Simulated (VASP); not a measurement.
Crystal: HfS2.

```xyz
3
Lattice="3.6397 0.0000 0.0000 -1.8198 3.1520 0.0000 0.0000 0.0000 6.0556" Properties=species:S:1:pos:R:3 pbc="T T T"
Hf    0.0000    0.0000    0.0000
S     0.0000    2.1014    1.4294
S     1.8198    1.0507    4.6262
```

The cell is a database's computed one.

```yaml
Program: VASP 6.6.1
Task: relaxation of cell and atoms
Functional: PBE
Dispersion: rVV10
Potentials_or_basis: VASP PAW PBE potentials, release 64 (Hf_pv, S)
Cutoff: 600 eV
k_mesh: 8 × 8 × 5
Occupations: fermi-dirac, width 0.05 eV
Spin: no spin polarisation
```

At the start: pressure 0.4 GPa; volume 23.16 Å³/atom.

How do energy, volume and symmetry change on relaxing?

Over 19 steps the energy falls by 2.1 meV/atom and the volume is 22.66 Å³/atom (-2.1 %); space group P-3m1 (No. 164, to 0.05 Å).

Step by step:
| step | energy change (eV) | largest force (eV/Å) | pressure (GPa) | volume (Å³) |
| --- | --- | --- | --- | --- |
| 1 | 0.0000 | 0.2116 | 0.35 | 69.47 |
| 2 | -0.0021 | 0.0285 | -0.84 | 69.98 |
| 3 | -0.0025 | 0.0389 | -0.52 | 69.84 |
| 4 | -0.0041 | 0.0299 | -0.10 | 69.33 |
| 5 | -0.0041 | 0.0286 | -0.06 | 69.27 |
| 6 | -0.0044 | 0.0360 | 0.00 | 69.16 |
| 7 | -0.0051 | 0.0587 | 0.14 | 68.81 |
| 8 | -0.0054 | 0.1028 | 0.45 | 68.12 |
| 9 | -0.0054 | 0.1001 | 0.43 | 68.10 |
| 10 | -0.0056 | 0.0908 | 0.37 | 68.06 |
| 11 | -0.0058 | 0.0733 | 0.26 | 67.98 |
| 12 | -0.0060 | 0.0380 | 0.05 | 67.81 |
| 13 | -0.0060 | 0.0462 | 0.10 | 67.85 |
| 14 | -0.0060 | 0.0400 | 0.08 | 67.87 |
| 15 | -0.0062 | 0.0227 | 0.00 | 67.95 |
| 16 | -0.0062 | 0.0128 | -0.16 | 68.11 |
| 17 | -0.0062 | 0.0005 | -0.10 | 68.05 |
| 18 | -0.0063 | 0.0038 | -0.05 | 68.02 |
| 19 | -0.0063 | 0.0088 | 0.02 | 67.98 |

Final structure:
```cif
data_structure
_symmetry_space_group_name_H-M 'P 1'
_symmetry_Int_Tables_number 1
_cell_length_a 3.6238
_cell_length_b 3.6238
_cell_length_c 5.9775
_cell_angle_alpha 90.000
_cell_angle_beta 90.000
_cell_angle_gamma 120.000
_cell_volume 67.98
loop_
_atom_site_label
_atom_site_type_symbol
_atom_site_fract_x
_atom_site_fract_y
_atom_site_fract_z
_atom_site_occupancy
Hf1 Hf 0.00000 0.00000 0.00000 1
S1 S 0.33333 0.66667 0.24290 1
S2 S 0.66667 0.33333 0.75710 1
```

Cost: the VASP run behind this (3 atoms in its input) needed 11 min of wall time on one MPI rank of Intel Xeon 6975P-C (Granite Rapids). The command was `mpirun -np 1 vasp_std > vasp.out`. The host was shared with other jobs, which can slow a run.
